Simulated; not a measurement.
**Computed properties of CdNi$_{3}$N**

```
Cd Ni N
1.0
     3.84830    0.00000    0.00000
     0.00000    3.84830    0.00000
     0.00000    0.00000    3.84830
Cd Ni N
1 3 1
Direct
  0.00000 0.00000 0.00000
  0.00000 0.50000 0.50000
  0.50000 0.00000 0.50000
  0.50000 0.50000 0.00000
  0.50000 0.50000 0.50000
```

Atom numbers follow the list: Cd1, Ni2, Ni3, Ni4, N5.

The cell is COD entry 1563188, as deposited and not checked against the literature; nothing was relaxed.

All numbers are computed: DFT, PBE, all-electron LAPW, scalar-relativistic; DFT, PBE, PAW with the program's default frozen-core files, scalar-relativistic.

For LAPW: a Γ-centred 7×7×7 k mesh, Fermi–Dirac smearing of 0.05 eV, basis error target 1 meV/atom, spin-polarised from start moments Ni2 1.5, Ni3 1.5, Ni4 1.5 μB (the moments died away, and the run ended non-magnetic). PAW takes a cutoff of 420 eV at this cell. The runs share mesh, smearing and spin set-up. Values come from LAPW unless marked.

```yaml
Band_gap: "none: bands cross the Fermi level, a metal"
Volume_per_atom: 11.40 Å³
```

Q: Predict this quantity. Pressure at this cell.

A: 1.18 GPa.

Q: Löwdin charges (with 0.98 e of the cell spilling out of the atomic basis, so their sizes and signs hang on that basis): what does the calculation give?

A: Cd1 0.92, Ni2 0.36, N5 -1.02 e.

Q: Give the computed value. Density of states at the Fermi level (0.2 eV bin).

A: 2.78 states/eV per cell.

Q: Bader charges (from the PAW run): what does the calculation give?

A: Cd1 +0.22, Ni2 +0.32, N5 -1.19 e.

Timing: of two timed runs behind this (inputs of 5 atoms), the shorter needed 32 s of wall time and the longer 69 s, on 2 threads (processor not recorded). The program was a development build.
